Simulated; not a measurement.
## PdPtAu, space group P3m1: a convergence test of the k-point mesh, step by step

With the program, Python API.

Typed at the interpreter:
```pycon
>>> import dft as az
>>> system = (
...     az.Lattice.of([2.849518, 0.0, 0.0], [-1.424759, 2.467755, 0.0], [0.0, 0.0, 6.986381])
...     .atom("Pd", [0.0, 0.0, 0.337955])
...     .atom("Pt", [2 / 3, 1 / 3, 0.659091])
...     .atom("Au", [1 / 3, 2 / 3, 0.002954])
... )
>>> base = system.calculation()
>>> base = base.functional("pbesol").basis(450)
>>> base = base.occupations("fermi_dirac", width=0.15)
>>> rows = []
>>> for value in [(3, 3, 1), (4, 4, 2), (6, 6, 2), (7, 7, 3), (9, 9, 3), (11, 11, 4)]:
...     rep = base.kpoints(*value).run(threads=1, backend="cpu").report
...     rows.append((value, rep["free_energy_ev"] / len(rep["lattice"]["sites"]), rep["n_iterations"], rep["n_kpoints"]))
...
>>> print("        mesh   F/atom (eV)    iterations      k-points")
        mesh   F/atom (eV)    iterations      k-points
>>> for row in rows:
...     print(f"{str(row[0]):>12s}  {row[1]:12.5f}  {row[2]:12d}  {row[3]:12d}")
...
   (3, 3, 1)  -10765.83008             8             3
   (4, 4, 2)  -10765.88756             7             8
   (6, 6, 2)  -10765.89067             7            14
   (7, 7, 3)  -10765.87909             8            20
   (9, 9, 3)  -10765.88621             7            31
 (11, 11, 4)  -10765.87956             7            58
>>> # differences from the last row
>>> for row in rows[:-1]:
...     shift = 1000 * (row[1] - rows[-1][1])
...     print(f"{row[0]}: {shift:+.2f} meV/atom" + ("  (within 5 meV)" if abs(shift) < 5 else ""))
...
(3, 3, 1): +49.48 meV/atom
(4, 4, 2): -8.00 meV/atom
(6, 6, 2): -11.11 meV/atom
(7, 7, 3): +0.47 meV/atom  (within 5 meV)
(9, 9, 3): -6.65 meV/atom
```

What to keep in mind:
- The smearing is wide enough that free energy and stress hold a thermal part of the electrons.
- A row within the bound is followed by one outside it, so the series isn't shown to be converged.
- Spin-orbit coupling, which matters for elements this heavy, is left out.
- This cell is a computed structure, which may not be the phase found in nature.
- Shifts are counted from the finest mesh, which is itself no proven limit.
- The whole script took 18 s on 1 thread of Arm Neoverse V1 (shared host), peak memory 0.41 GiB.
